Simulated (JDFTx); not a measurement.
# Ga (I4/mmm) in JDFTx: equation of state

Aim: energy against volume of Ga in PBE, for its equilibrium volume and stiffness.

Everything below comes from runs of JDFTx 1.7.0 (patched build). Logs are shortened: lines on timing, memory, paths and dates and some standing lists are left out, and cuts for length are marked. The log counts tension as positive stress, the text compression.

### Step 1. The crystal as given

Symmetry: I4/mmm, No. 139, tetragonal system. The conventional cell has a = 2.769 Å, b = 2.769 Å, c = 4.622 Å, α = 90.00°, β = 90.00°, γ = 90.00°. Ga (site symmetry 4/mmm) is surrounded by 12 Ga at 2.77 to 3.03 Å.

This isn't the form of Ga at room conditions, which is orthorhombic.

### Step 2. Equation of state, PBE, 16.66 Å³/atom (volume scaled by 0.94)

Ga.in reads:

```
lattice \
   -2.5627289435     2.5627289435     2.5627289435 \
    2.5627289435    -2.5627289435     2.5627289435 \
    4.2784207592     4.2784207592    -4.2784207592
coords-type Lattice
ion Ga     0.0000000000     0.0000000000     0.0000000000 1

ion-species pseudo/Ga.upf
elec-cutoff 40
elec-ex-corr gga-PBE
kpoint-folding 13 13 13
elec-smearing Fermi 0.0018374661
elec-n-bands 12
electronic-SCF nIterations 100 energyDiffThreshold 1e-08
electronic-minimize nIterations 30 energyDiffThreshold 1e-7
forces-output-coords Cartesian

dump-name run.$VAR
dump End Ecomponents EigStats BandEigs Kpoints Forces Stress
```

Potentials or basis: PseudoDojo-SR-PBE-0.5-standard.

The run is started by

```sh
jdftx -c 1 -i Ga.in -o Ga.out
```

Standard output:

```text
*************** JDFTx 1.7.0 (patched build) ***************

Input parsed successfully to the following command list (including defaults):
[... the input with its defaults ...]

---------- Setting up symmetries ----------

Non-trivial transmission matrix:
[   1   0   0  ]
[   0   1   0  ]
[   1   1   1  ]
with reduced lattice vectors:
[      0.000000      5.125458      2.562729  ]
[      5.125458      0.000000      2.562729  ]
[      0.000000      0.000000     -4.278421  ]

Found 16 point-group symmetries of the bravais lattice
Found 16 space-group symmetries with basis
Applied RMS atom displacement 0 bohrs to make symmetries exact.

---------- Initializing the Grid ----------
R =
[     -2.56273      2.56273      2.56273  ]
[      2.56273     -2.56273      2.56273  ]
[      4.27842      4.27842     -4.27842  ]
unit cell volume = 112.395
G =
[ 1.60619e-17    1.22588   0.734288  ]
[    1.22588 1.60619e-17   0.734288  ]
[    1.22588    1.22588 -2.63669e-18  ]
Minimum fftbox size, Smin = [  32  32  32  ]
Chosen fftbox size, S = [  32  32  32  ]

---------- Exchange Correlation functional ----------
Initalized PBE GGA exchange.
Initalized PBE GGA correlation.

---------- Setting up pseudopotentials ----------
Width of ionic core gaussian charges (only for fluid interactions / plotting) set to 0

Reading pseudopotential file 'pseudo/Ga.upf':
  'Ga' pseudopotential, 'PBE' functional
  Generated using ONCVPSP code by D. R. Hamann
  13 valence electrons, 3 orbitals, 6 projectors, 1001 radial grid points, with lMax = 2
    3D    l: 2   occupation: 10.0   eigenvalue: -0.703915
    4S    l: 0   occupation:  2.0   eigenvalue: -0.328859
    4P    l: 1   occupation:  1.0   eigenvalue: -0.094784
  Core radius for overlap checks: 1.84 bohrs.

Initialized 1 species with 1 total atoms.

Folded 1 k-points by 13x13x13 to 2197 k-points.

---------- Setting up k-points, bands, fillings ----------
Reduced to 196 k-points under symmetry.
Computing the number of bands and number of electrons
Calculating initial fillings.
nElectrons:  13.000000   nBands: 12   nStates: 196

----- Setting up reduced wavefunction bases (one per k-point) -----
average nbasis = 1358.135 , ideal nbasis = 1358.103

---------- Setting up ewald sum ----------
Optimum gaussian width for ewald sums = 1.918092 bohr.
Real space sum over 2535 unit cells with max indices [  6  6  7  ]
Reciprocal space sum over 2197 terms with max indices [  6  6  6  ]

---------- Allocating electronic variables ----------
Initializing wave functions:  linear combination of atomic orbitals
Note: number of bands (12) exceeds available atomic orbitals (9)
Ga pseudo-atom occupations:   s ( 2 )  p ( 1 )  d ( 10 )
	FillingsUpdate:  mu: +0.477203454  nElectrons: 13.000000
LCAOMinimize: Iter:   0  F: -67.1054727432916138  |grad|_K:  1.437e-04  alpha:  1.000e+00
	FillingsUpdate:  mu: +0.477783812  nElectrons: 13.000000
LCAOMinimize: Iter:   1  F: -67.1057063696524665  |grad|_K:  2.394e-06  alpha:  8.094e-01  linmin: -1.051e-01  cgtest:  7.361e-01
LCAOMinimize: Encountered beta<0, resetting CG.
	FillingsUpdate:  mu: +0.477789873  nElectrons: 13.000000
LCAOMinimize: Iter:   2  F: -67.1057064425326217  |grad|_K:  2.133e-07  alpha:  9.012e-01  linmin: -5.188e-04  cgtest:  3.376e-03
	FillingsUpdate:  mu: +0.477789168  nElectrons: 13.000000
LCAOMinimize: Iter:   3  F: -67.1057064431225427  |grad|_K:  1.037e-08  alpha:  9.187e-01  linmin:  9.417e-04  cgtest: -1.221e-02
LCAOMinimize: Converged (|Delta F|<1.000000e-06 for 2 iters).

-------- Electronic minimization -----------
Will mix electronic density at each iteration.
	FillingsUpdate:  mu: +0.477789168  nElectrons: 13.000000
	FillingsUpdate:  mu: +0.469249758  nElectrons: 13.000000
SCF: Cycle:  0   F: -67.118566695638492   dF: -1.286e-02   |Residual|: 7.205e-03   |deigs|: 7.021e-01
	FillingsUpdate:  mu: +0.469054457  nElectrons: 13.000000
SCF: Cycle:  1   F: -67.118680240479137   dF: -1.135e-04   |Residual|: 4.293e-03   |deigs|: 8.945e-03
	FillingsUpdate:  mu: +0.468991517  nElectrons: 13.000000
SCF: Cycle:  2   F: -67.118686886215883   dF: -6.646e-06   |Residual|: 4.492e-04   |deigs|: 1.276e-03
	FillingsUpdate:  mu: +0.469007203  nElectrons: 13.000000
SCF: Cycle:  3   F: -67.118687749775916   dF: -8.636e-07   |Residual|: 1.753e-04   |deigs|: 3.704e-04
	FillingsUpdate:  mu: +0.469023084  nElectrons: 13.000000
SCF: Cycle:  4   F: -67.118688040106150   dF: -2.903e-07   |Residual|: 5.231e-05   |deigs|: 3.589e-04
	FillingsUpdate:  mu: +0.469023193  nElectrons: 13.000000
SCF: Cycle:  5   F: -67.118688077938600   dF: -3.783e-08   |Residual|: 8.289e-06   |deigs|: 2.148e-04
	FillingsUpdate:  mu: +0.469023105  nElectrons: 13.000000
SCF: Cycle:  6   F: -67.118688093708158   dF: -1.577e-08   |Residual|: 8.195e-06   |deigs|: 2.456e-04
	FillingsUpdate:  mu: +0.469023168  nElectrons: 13.000000
SCF: Cycle:  7   F: -67.118688095971521   dF: -2.263e-09   |Residual|: 7.629e-06   |deigs|: 1.415e-04
	FillingsUpdate:  mu: +0.469023620  nElectrons: 13.000000
SCF: Cycle:  8   F: -67.118688097184958   dF: -1.213e-09   |Residual|: 5.637e-06   |deigs|: 3.137e-04
SCF: Converged (|Delta E|<1.000000e-08 for 2 iters).

Setting wave functions to eigenvectors of Hamiltonian

# Stress tensor in Cartesian coordinates [Eh/a0^3]:
[ -0.000300662            0            0  ]
[            0 -0.000300662            0  ]
[            0            0 -0.000254929  ]

# Ionic positions in lattice coordinates:
ion Ga   0.000000000000000   0.000000000000000   0.000000000000000 1

# Forces in Cartesian coordinates:
force Ga   0.000000000000000   0.000000000000000   0.000000000000000 1

# Energy components:
   Eewald =      -50.5248327249855507
       EH =       18.5904423902572375
     Eloc =      -48.1046019523679647
      Enl =      -38.1673006909677284
      Exc =      -20.9529322429708564
 Exc_core =        9.3515351292536977
       KE =       62.6891043592134380
-------------------------------------
     Etot =      -67.1185857325677091
       TS =        0.0001023646172524
-------------------------------------
        F =      -67.1186880971849575

IonicMinimize: Iter:   0  F: -67.118688097184958  |grad|_K:  0.000e+00
IonicMinimize: Converged (|grad|_K<1.000000e-04).

#--- Lowdin population analysis ---
# oxidation-state Ga +0.018

Dumping 'run.eigStats' ...
	eMin: -0.093682 at state 194 ( [ +0.461538 +0.461538 -0.461538 ] spin 0 )
	HOMO: +0.468354 at state 178 ( [ +0.307692 +0.461538 -0.461538 ] spin 0 )
	mu  : +0.469024
	LUMO: +0.470016 at state 93 ( [ +0.076923 -0.384615 -0.384615 ] spin 0 )
	eMax: +1.742105 at state 194 ( [ +0.461538 +0.461538 -0.461538 ] spin 0 )
	HOMO-LUMO gap: +0.001661
	Optical gap  : +0.027319 at state 149 ( [ +0.153846 -0.230769 -0.461538 ] spin 0 )
Done!
```

Wall time 54 s (1 thread of Arm Neoverse V2, shared host); peak memory 0.16 GiB.

Results:

```yaml
Free_energy: -1826.3925 eV
Pressure: 8.4 GPa
Band_gap_on_the_k_mesh: none (metal or under the smearing width)
```

### Step 3. Equation of state, PBE, 17.01 Å³/atom (volume scaled by 0.96)

Ga.in, as its differences from that of step 2:

```diff
@@ -1,5 +1,5 @@
 lattice \
-   -2.5627289435     2.5627289435     2.5627289435 \
-    2.5627289435    -2.5627289435     2.5627289435 \
-    4.2784207592     4.2784207592    -4.2784207592
+   -2.5807769251     2.5807769251     2.5807769251 \
+    2.5807769251    -2.5807769251     2.5807769251 \
+    4.3085514754     4.3085514754    -4.3085514754
 coords-type Lattice
```

Potentials or basis: PseudoDojo-SR-PBE-0.5-standard.

The run is started by

```sh
jdftx -c 1 -i Ga.in -o Ga.out
```

Standard output:

```text
*************** JDFTx 1.7.0 (patched build) ***************

Input parsed successfully to the following command list (including defaults):
[... the input with its defaults ...]

---------- Setting up symmetries ----------

Non-trivial transmission matrix:
[   1   0   0  ]
[   0   1   0  ]
[   1   1   1  ]
with reduced lattice vectors:
[      0.000000      5.161554      2.580777  ]
[      5.161554      0.000000      2.580777  ]
[      0.000000      0.000000     -4.308551  ]

Found 16 point-group symmetries of the bravais lattice
Found 16 space-group symmetries with basis
Applied RMS atom displacement 0 bohrs to make symmetries exact.

---------- Initializing the Grid ----------
R =
[     -2.58078      2.58078      2.58078  ]
[      2.58078     -2.58078      2.58078  ]
[      4.30855      4.30855     -4.30855  ]
unit cell volume = 114.787
G =
[ 4.32714e-17     1.2173   0.729153  ]
[     1.2173 4.32714e-17   0.729153  ]
[     1.2173     1.2173 -1.38935e-18  ]
[... 70 lines left out ...]
SCF: Cycle:  7   F: -67.119301218871172   dF: -2.192e-09   |Residual|: 7.756e-06   |deigs|: 1.343e-04
	FillingsUpdate:  mu: +0.456207807  nElectrons: 13.000000
SCF: Cycle:  8   F: -67.119301220040271   dF: -1.169e-09   |Residual|: 2.192e-06   |deigs|: 1.673e-04
SCF: Converged (|Delta E|<1.000000e-08 for 2 iters).

Setting wave functions to eigenvectors of Hamiltonian

# Stress tensor in Cartesian coordinates [Eh/a0^3]:
[ -0.000234786            0            0  ]
[            0 -0.000234786            0  ]
[            0            0 -0.000201786  ]

# Ionic positions in lattice coordinates:
ion Ga   0.000000000000000   0.000000000000000   0.000000000000000 1

# Forces in Cartesian coordinates:
force Ga   0.000000000000000   0.000000000000000   0.000000000000000 1

# Energy components:
   Eewald =      -50.1715006567001325
       EH =       18.7938193496557808
     Eloc =      -48.6563246852963118
      Enl =      -38.1724617130632069
      Exc =      -20.9477177383451760
 Exc_core =        9.3515348031096295
       KE =       62.6834493595991020
-------------------------------------
     Etot =      -67.1192012810402900
       TS =        0.0000999389999779
-------------------------------------
        F =      -67.1193012200402706

IonicMinimize: Iter:   0  F: -67.119301220040271  |grad|_K:  0.000e+00
IonicMinimize: Converged (|grad|_K<1.000000e-04).

#--- Lowdin population analysis ---
# oxidation-state Ga +0.018

Dumping 'run.eigStats' ...
	eMin: -0.104746 at state 194 ( [ +0.461538 +0.461538 -0.461538 ] spin 0 )
	HOMO: +0.455543 at state 82 ( [ +0.076923 +0.461538 -0.384615 ] spin 0 )
	mu  : +0.456208
	LUMO: +0.457403 at state 93 ( [ +0.076923 -0.384615 -0.384615 ] spin 0 )
	eMax: +1.708493 at state 194 ( [ +0.461538 +0.461538 -0.461538 ] spin 0 )
	HOMO-LUMO gap: +0.001861
	Optical gap  : +0.025706 at state 149 ( [ +0.153846 -0.230769 -0.461538 ] spin 0 )
Done!
```

Wall time 96 s (1 thread of Arm Neoverse V2, shared host); peak memory 0.17 GiB.

What came out:

```yaml
Free_energy: -1826.4092 eV
Pressure: 6.6 GPa
Band_gap_on_the_k_mesh: none (metal or under the smearing width)
```

### Step 4. Equation of state, PBE, 17.36 Å³/atom (volume scaled by 0.98)

Ga.in, as its differences from that of step 3:

```diff
@@ -1,5 +1,5 @@
 lattice \
-   -2.5807769251     2.5807769251     2.5807769251 \
-    2.5807769251    -2.5807769251     2.5807769251 \
-    4.3085514754     4.3085514754    -4.3085514754
+   -2.5985759492     2.5985759492     2.5985759492 \
+    2.5985759492    -2.5985759492     2.5985759492 \
+    4.3382665625     4.3382665625    -4.3382665625
 coords-type Lattice
```

The run is started by

```sh
jdftx -c 1 -i Ga.in -o Ga.out
```

Run time: 97 s. Hardware: 1 thread of Arm Neoverse V2, shared host; peak memory 0.17 GiB.

The run converged. Its results:

| Quantity | Value |
| --- | --- |
| Free energy | -1826.4221 eV |
| Pressure | 4.9 GPa |
| Band gap on the k mesh | none (metal or under the smearing width) |

### Step 5. Equation of state, PBE, 17.72 Å³/atom

Ga.in, as its differences from that of step 4:

```diff
@@ -1,5 +1,5 @@
 lattice \
-   -2.5985759492     2.5985759492     2.5985759492 \
-    2.5985759492    -2.5985759492     2.5985759492 \
-    4.3382665625     4.3382665625    -4.3382665625
+   -2.6161344273     2.6161344273     2.6161344273 \
+    2.6161344273    -2.6161344273     2.6161344273 \
+    4.3675800637     4.3675800637    -4.3675800637
 coords-type Lattice
```

The run is started by

```sh
jdftx -c 1 -i Ga.in -o Ga.out
```

Wall time 96 s (1 thread of Arm Neoverse V2, shared host); peak memory 0.17 GiB.

It converged, with:

| Property | Result |
| --- | --- |
| Free energy | -1826.4316 eV |
| Pressure | 3.5 GPa |
| Band gap on the k mesh | none (metal or under the smearing width) |

### Step 6. Equation of state, PBE, 18.07 Å³/atom (volume scaled by 1.02)

Ga.in, as its differences from that of step 5:

```diff
@@ -1,5 +1,5 @@
 lattice \
-   -2.6161344273     2.6161344273     2.6161344273 \
-    2.6161344273    -2.6161344273     2.6161344273 \
-    4.3675800637     4.3675800637    -4.3675800637
+   -2.6334603257     2.6334603257     2.6334603257 \
+    2.6334603257    -2.6334603257     2.6334603257 \
+    4.3965052779     4.3965052779    -4.3965052779
 coords-type Lattice
```

Potentials or basis: PseudoDojo-SR-PBE-0.5-standard.

The run is started by

```sh
jdftx -c 1 -i Ga.in -o Ga.out
```

Run time: 96 s. Hardware: 1 thread of Arm Neoverse V2, shared host; peak memory 0.17 GiB.

Results (log left out):

```
Free energy            : -1826.4380 eV
Pressure               : 2.2 GPa
Band gap on the k mesh : none (metal or under the smearing width)
```

### Step 7. Equation of state, PBE, 18.43 Å³/atom (volume scaled by 1.04)

Ga.in, as its differences from that of step 6:

```diff
@@ -1,5 +1,5 @@
 lattice \
-   -2.6334603257     2.6334603257     2.6334603257 \
-    2.6334603257    -2.6334603257     2.6334603257 \
-    4.3965052779     4.3965052779    -4.3965052779
+   -2.6505611967     2.6505611967     2.6505611967 \
+    2.6505611967    -2.6505611967     2.6505611967 \
+    4.4250548135     4.4250548135    -4.4250548135
 coords-type Lattice
```

The run is started by

```sh
jdftx -c 1 -i Ga.in -o Ga.out
```

It took 97 s on 1 thread of Arm Neoverse V2, shared host; peak memory 0.17 GiB.

Results (log left out):

- Free energy: -1826.4418 eV
- Pressure: 1.1 GPa
- Band gap on the k mesh: none (metal or under the smearing width)

### Step 8. Equation of state, PBE, 18.78 Å³/atom (volume scaled by 1.06)

Ga.in, as its differences from that of step 7:

```diff
@@ -1,5 +1,5 @@
 lattice \
-   -2.6505611967     2.6505611967     2.6505611967 \
-    2.6505611967    -2.6505611967     2.6505611967 \
-    4.4250548135     4.4250548135    -4.4250548135
+   -2.6674442072     2.6674442072     2.6674442072 \
+    2.6674442072    -2.6674442072     2.6674442072 \
+    4.4532406359     4.4532406359    -4.4532406359
 coords-type Lattice
```

The run is started by

```sh
jdftx -c 1 -i Ga.in -o Ga.out
```

Run time: 96 s. Hardware: 1 thread of Arm Neoverse V2, shared host; peak memory 0.18 GiB.

The run converged. Its results:

```yaml
Free_energy: -1826.4433 eV
Pressure: 0.1 GPa
Band_gap_on_the_k_mesh: none (metal or under the smearing width)
```

### Step 9. Equation of state, PBE

Potentials or basis: PseudoDojo-SR-PBE-0.5-standard.

No new run: the results of the series are fitted here.

Results:

```yaml
Equilibrium_volume: "18.85 Å³/atom (rough: see the caveat)"
Bulk_modulus_at_fixed_shape_and_positions: 48 GPa (rough)
```

Energy against volume, from the lowest point:
```
volume (Å³/atom)  energy (meV/atom)
          16.655              50.75
          17.010              34.07
          17.364              21.20
          17.718              11.74
          18.073               5.30
          18.427               1.50
          18.781               0.00
```

Caveat: the minimum lies near or beyond the end of the volumes run; the cell was scaled at fixed shape and fractional positions, which overstates the stiffness of a crystal with free parameters, most of all of layers and chains.
